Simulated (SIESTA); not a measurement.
Crystal: ReSe2.

```xyz
12
Lattice="6.6065 0.0000 0.0000 -3.2505 5.8811 0.0000 -1.7332 -1.2021 6.3880" Properties=species:S:1:pos:R:3 pbc="T T T"
Re   -1.4743    3.4930    3.2304
Re    3.0970    1.1860    3.1576
Re    1.4531    3.4964    3.2342
Re    0.1697    1.1826    3.1537
Se   -3.2875    4.8131    1.8595
Se    4.9103   -0.1341    4.5284
Se   -3.3100    2.8169    4.9698
Se    4.9327    1.8621    1.4181
Se   -0.0416    2.8296    4.9647
Se    1.6643    1.8494    1.4232
Se    0.0158    4.8131    1.8595
Se    1.6070   -0.1341    4.5284
```

```yaml
Program: SIESTA 5.4.2
Task: single point
Functional: PBE
Potentials_or_basis: PseudoDojo 0.4 standard (PBE files)
Basis: DZP (energy shift 0.003 Ry; two zetas on semicore shells)
Grid_cutoff: 800 Ry
Energy_shift: 0.003 Ry
k_mesh: 5 × 5 × 4
Occupations: fermi-dirac, width 0.05 eV
Spin: no spin polarisation
```

On this cell: pressure 13.2 GPa; largest force 4.595 eV/Å; band gap on the k mesh 0.74 eV, indirect (least direct gap 0.93 eV).

The same run follows on a disturbed copy (atoms moved at random, drawn with an rms of 0.05 Å):

```
Re Se
1.0
     6.60650    0.00000    0.00000
    -3.25054    5.88107    0.00000
    -1.73319   -1.20207    6.38798
Re Se
4 8
Direct
  0.24824 0.69287 0.50503
  0.75335 0.30344 0.49007
  0.69173 0.69096 0.50401
  0.30359 0.29688 0.48793
  0.02137 0.88677 0.29351
  0.99010 0.12521 0.71191
  0.01128 0.64007 0.78121
  0.98856 0.37301 0.22836
  0.51404 0.64491 0.77812
  0.47360 0.35822 0.22256
  0.50541 0.87565 0.28928
  0.48493 0.11496 0.70047
```

**Question.** What changes?

**Answer.** The energy moves by +33.4 meV/atom; pressure 14.3 GPa; largest force 5.772 eV/Å; band gap on the k mesh 0.78 eV, indirect (least direct gap 0.91 eV).

Forces in eV/Å, atoms in the order of the input:
```
Re  -1.743  0.145  0.064
Re   0.442  0.646  1.102
Re   2.124  2.885  0.401
Re  -3.582 -1.085  2.550
Se  -0.533 -1.634 -0.461
Se   0.168  0.288 -0.518
Se   0.080  0.510 -0.565
Se   0.212 -1.712 -1.470
Se   0.750 -1.582  3.908
Se   1.316  1.188 -5.493
Se   0.145  1.857 -2.437
Se   0.615 -1.500  2.921
```

Stress tensor (GPa, compression positive):
```
10.84 -0.67  0.45
-0.67 13.27 -2.09
 0.45 -2.09 18.85
```

Caveats: short orbitals over semicore shells can move pressures by several GPa; spin-orbit coupling is left out, which moves the levels of the heavy elements; an odd mesh through Γ misses points on the zone boundary, where band edges often lie; the basis of atomic orbitals isn't converged, which shifts pressures, moduli and gaps; forces of over 1 eV/Å show positions far from the minimum, so gaps and moduli don't describe the material at rest (some runs).

Cost: of two timed runs behind this (PBE single point; inputs of 12 atoms), the shorter took 6.7 min of wall time and the longer 7.8 min, on one thread of AMD EPYC 7R43 (Zen 3). Launch command: `siesta ReSe2.fdf > ReSe2.out 2>&1`. The hosts were shared, so the times are rough.
